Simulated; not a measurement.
**CuTe, one cell by several methods**

```xyz
4
Lattice="3.1000 0.0000 0.0000 0.0000 4.0200 0.0000 0.0000 0.0000 6.8600" Properties=species:S:1:pos:R:3 pbc="T T T"
Cu    0.0000    2.0100    3.0801
Cu    1.5500    0.0000    3.7799
Te    0.0000    0.0000    1.5298
Te    1.5500    2.0100    5.3302
```

Atom numbers follow the list: Cu1, Cu2, Te3, Te4.

The cell comes from COD entry 9011846, which wasn't checked; take it as a given geometry.

No spin–orbit coupling, which matters for the heavy atoms here.

Methods: DFT, PBE, PAW with the program's default frozen-core files, scalar-relativistic; DFT, PBE, all-electron LAPW, scalar-relativistic.

For PAW: a Γ-centred 11×8×5 k mesh, Fermi–Dirac smearing of 0.05 eV, cutoff 420 eV, no spin polarisation. LAPW targets a basis error of 1 meV/atom. The runs share mesh, smearing and spin set-up. Plane-wave (PAW) pressures include the program's estimate of the Pulay term.

Stress and pressure are positive in compression.

Levels count from the Fermi level.

PAW results:

```
                      quantity     PAW
                pressure (GPa)    5.58
               stress xx (GPa)    5.59
               stress yy (GPa)    5.44
               stress zz (GPa)    5.71
        force on Cu1, z (eV/Å)   0.223
        force on Te3, z (eV/Å)  -0.520
highest filled level at Z (eV)  -0.459
  lowest empty level at Z (eV)   2.268
highest filled level at T (eV)  -1.928
  lowest empty level at T (eV)   1.714
highest filled level at Γ (eV)  -1.001
  lowest empty level at Γ (eV)   0.264
```

(1) What does full-potential LAPW give for the same quantities?

Results:

(1) 
```tsv
quantity	LAPW
pressure (GPa)	5.59
stress xx (GPa)	5.59
stress yy (GPa)	5.45
stress zz (GPa)	5.72
force on Cu1, z (eV/Å)	0.223
force on Te3, z (eV/Å)	-0.520
highest filled level at Z (eV)	-0.459
lowest empty level at Z (eV)	2.272
highest filled level at T (eV)	-1.928
lowest empty level at T (eV)	1.712
highest filled level at Γ (eV)	-1.002
lowest empty level at Γ (eV)	0.263
```

Time and hardware: of two timed runs behind this (inputs of 4 atoms), the shorter took 62 s of wall time and the longer 3.1 min, on one thread of Arm Neoverse V2. Launch command: `dft run input.yaml --threads 1 --pin off --max-ram 4096MiB --backend cpu --events-out ev --progress --plain --runs-dir out`. The hosts were shared, and the program was a development build.
